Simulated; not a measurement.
# ZrCo₃B₂: all-electron results

```xyz
6
Lattice="4.8630 0.0000 0.0000 -2.4315 4.2115 0.0000 0.0000 0.0000 3.0430" Properties=species:S:1:pos:R:3 pbc="T T T"
Zr    0.0000    0.0000    0.0000
Co    2.4315    0.0000    1.5215
Co    1.2157    2.1057    1.5215
Co   -1.2157    2.1057    1.5215
B     0.0000    2.8077    0.0000
B     2.4315    1.4038    0.0000
```

Atom numbers follow the list: Zr1, Co2, Co3, Co4, B5, B6.

The cell is COD entry 1510632, as deposited and not checked against the literature; nothing was relaxed.

Methods: DFT, PBE, all-electron LAPW, scalar-relativistic; DFT, PBE, PAW with the program's default frozen-core files, scalar-relativistic.

For LAPW: a Γ-centred 7×7×10 k mesh, Fermi–Dirac smearing of 0.05 eV, basis error target 1 meV/atom, spin-polarised from start moments Co2 2, Co3 2, Co4 2 μB (the moments died away, and the run ended non-magnetic). PAW takes a cutoff of 420 eV at this cell. The runs share mesh, smearing and spin set-up. Values come from LAPW unless marked.

| Property | Result |
| --- | --- |
| Stress xx, yy, zz (compression positive) | -0.93, -0.93, -1.18 GPa |
| Volume per atom | 70.1 bohr³ |

Task: Predict this quantity. Band gap.

Result: none: bands cross the Fermi level, a metal.

Task: Give the computed value. Pressure at this cell.

Result: -10.1 kbar.

Task: Predict this quantity. Bader charges (from the PAW run).

Result: Zr1 +1.61, Co2 -0.25, B5 -0.43 e.

Task: Löwdin charges (with 0.43 e of the cell spilling out of the atomic basis, so their sizes and signs hang on that basis): what does the calculation give?

Result: Zr1 0.38, Co2 0.63, B5 -0.92 e.

Task: Density of states at the Fermi level (0.2 eV bin): what does the calculation give?

Result: 3.52 states/eV per cell.

Run times: of two timed runs behind this (inputs of 6 atoms), the shorter took 31 s of wall time and the longer 73 s, on 2 threads (processor not recorded). The program was a development build.
